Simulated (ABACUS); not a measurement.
Runs of ABACUS 3.10.1 on Mg2Ge. The structure is cubic, space group Fm-3m (No. 225). The conventional cell has a = 6.378 Å, b = 6.378 Å, c = 6.378 Å, α = 90.00°, β = 90.00°, γ = 90.00°. Ge (site symmetry m-3m) has 8 Mg at 2.76 Å as nearest neighbours. Mg (site symmetry -43m) is surrounded by 4 Ge at 2.76 Å. 

| task | level | potentials or basis | cell | k mesh | cutoff (eV) | radial cutoff of the potentials (pseudo_rcut) | threshold of the eigensolver | path | points for each segment of the path | symmetry key | mesh quality | gap on the mesh (eV) | pressure (GPa) |
| --- | --- | --- | --- | --- | --- | --- | --- | --- | --- | --- | --- | --- | --- |
| single point | revTPSS | SG15 ONCV 1.2 PBE, plane waves | as given | 4 × 4 × 4 | 1320 | 10 bohr | - | - | - | 1 | coarse | - | 0.6 |
| relaxation of cell and atoms | LDA | PseudoDojo NC SR 0.4.1 LDA standard, plane waves | relaxed | 6 × 6 × 6 | 1143 | 10 bohr | - | - | - | 1 | not flagged | 0.09 | 0.0 |
| single point | LDA | PseudoDojo NC SR 0.4.1 LDA standard, plane waves | as given | 6 × 6 × 6 | 1143 | 10 bohr | - | - | - | 1 | not flagged | 0.13 | (b) |
| single point | PBEsol | SG15 ONCV 1.2 PBE, plane waves | as given | 6 × 6 × 6 | 1143 | 7 bohr | - | - | - | 1 | not flagged | (a) | -0.4 |

Alike in all rows: no spin polarisation; smearing fermi-dirac 0.05 eV.

Problem. Fill in the values left out.

Solution. (a) 0.10; (b) -2.3.

Caveats: some runs use coarse meshes; the potentials were made for another functional, which shifts forces and pressure (some runs).

A k mesh can miss the band edges, and the runs leave out spin-orbit coupling on Ge.

Runs at the PBE level aren't shown here.

Wall times with 3 atoms in the input: PBEsol band structure, 6.2 s; LDA band structure, 17 s; revTPSS band structure, 28 s; LDA cell relaxation, 43 s. They ran on 4 MPI ranks of various AMD EPYC and Intel Xeon processors. The times give a sense of scale, and aren't a controlled comparison. The hosts were shared, so the times are rough.
